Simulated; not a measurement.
Computed with DFT PBE, scalar-relativistic, plane waves, PAW. Settings: cutoff 420 eV, Γ-centred meshes spaced at most about 0.3 Å⁻¹, and about 0.25 Å⁻¹ or finer for metals (2π included), Gaussian smearing. No spin polarisation.

These are static total energies at zero pressure.

Compare these two cells of Ta₃Sb, each relaxed at this level.

A.

```
CELL_PARAMETERS angstrom
-2.05544 2.05544 4.47024
2.05544 -2.05544 4.47024
2.05544 2.05544 -4.47024
ATOMIC_POSITIONS crystal
Ta 0.50000 0.50000 0.00000
Ta 0.25000 0.75000 0.50000
Ta 0.75000 0.25000 0.50000
Sb 0.00000 0.00000 0.00000
```

B.

```
CELL_PARAMETERS angstrom
5.92776 0.00000 0.00000
-2.96388 5.13359 0.00000
0.00000 0.00000 4.97885
ATOMIC_POSITIONS crystal
Ta 0.84149 0.15851 0.25000
Ta 0.31701 0.15851 0.25000
Ta 0.84149 0.68299 0.25000
Ta 0.68299 0.84149 0.75000
Ta 0.15851 0.31701 0.75000
Ta 0.15851 0.84149 0.75000
Sb 0.33333 0.66667 0.25000
Sb 0.66667 0.33333 0.75000
```

Question: Which is lower in energy, and by how much?

Answer: B is lower, by 44 meV/atom. A has the TiAl3 (D0_22) type, space group I4/mmm (No. 139), 18.9 Å³/atom and no gap on its mesh; B has the Ni3Sn (D0_19) type, space group P6_3/mmc (No. 194), 18.9 Å³/atom and no gap. Counting Ta atoms around Sb (those within 1.25 times the shortest such distance or 1.15 times the sum of covalent radii, 1.27 where that leaves under three), A and B both have Sb 12. Even the lower one lies +0.05 eV/atom against the reference forms of the elements (uncorrected), so neither is stable at this level. Both come from invented guesses. The lowest form computed isn't among them: it has the A15 type, space group Pm-3n (No. 223), 18.6 Å³/atom, is reached from a cell as deposited in COD and lies 149 meV/atom below the best shown.

These runs have no spin–orbit coupling, which can matter for Sb and Ta. Cells relaxed within their symmetry can be saddle points. Some types were kept out of the candidates beforehand, so the set may lack a known form.
